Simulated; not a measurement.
## KPH2O4: ³⁹K NMR of the central transition

Cell: a Materials Project structure (computed, not necessarily an observed phase).

```cif
data_KPH2O4
_symmetry_space_group_name_H-M 'P2_1/c'
_symmetry_Int_Tables_number 14
_cell_length_a 6.2009
_cell_length_b 4.5595
_cell_length_c 14.4859
_cell_angle_alpha 90.000
_cell_angle_beta 92.032
_cell_angle_gamma 90.000
loop_
_atom_site_label
_atom_site_type_symbol
_atom_site_symmetry_multiplicity
_atom_site_Wyckoff_symbol
_atom_site_fract_x
_atom_site_fract_y
_atom_site_fract_z
K K 4 e 0.2330 0.4883 0.3658
H5 H 2 c 0.0000 0.5000 0.0000
H7 H 4 e 0.2607 0.9940 0.1840
H11 H 2 d 0.5000 0.5000 0.0000
P P 4 e 0.2609 0.4627 0.1246
O17 O 4 e 0.3359 0.2988 0.6903
O21 O 4 e 0.0956 0.1673 0.5519
O25 O 4 e 0.1634 0.7948 0.6831
O29 O 4 e 0.4662 0.9221 0.5775
```

One atom of each set is listed.

Method: Kohn–Sham DFT, r2SCAN, plane waves and PAW, scalar-relativistic, 500 eV cutoff, Γ-centred 4×5×2 k-points, Fermi–Dirac smearing 0.02 eV.

³⁹K has I = 3/2 and Q = 60.30 mb (Pyykkö 2018); at 28.2 T its Larmor frequency is ν₀ = 56.1 MHz. Only the quadrupole interaction is simulated: positions count from each site's isotropic chemical shift, and J coupling is left out, as are shift anisotropy and dipolar coupling, which fast spinning averages.

(1) What does the ³⁹K spectrum (fast magic-angle spinning) show for each site?

## Answers

(1) 

```json
{"site": "K", "first shell": "8 O at 2.75–3.36 Å; also 2 O at 3.72–3.83 Å", "C_Q (MHz)": "-1.97", "η": "0.92", "P_Q (MHz)": "2.23", "δ_QIS (ppm)": "-39.6", "breadth (kHz)": "4.94"}
```

δ_QIS = −(ν_Q²/30ν₀²)[I(I+1) − 3/4](1 + η²/3) × 10⁶ ppm with ν_Q = 3|C_Q|/[2I(2I−1)]; it falls as 1/B₀² in ppm, and the breadth as 1/B₀ in kHz.

The largest force is 0.6 eV/Å, so the atoms aren't at the calculated equilibrium and relaxing them would move these values.

The run took 3.5 min of wall time (3.5 min of CPU time) and 1.7 GiB at its peak, on 1 thread of Arm Neoverse V1 (aarch64; 8 cores open to the job, memory cap 2.5 GiB, no GPU), a shared host with a load of 0.3 a core.
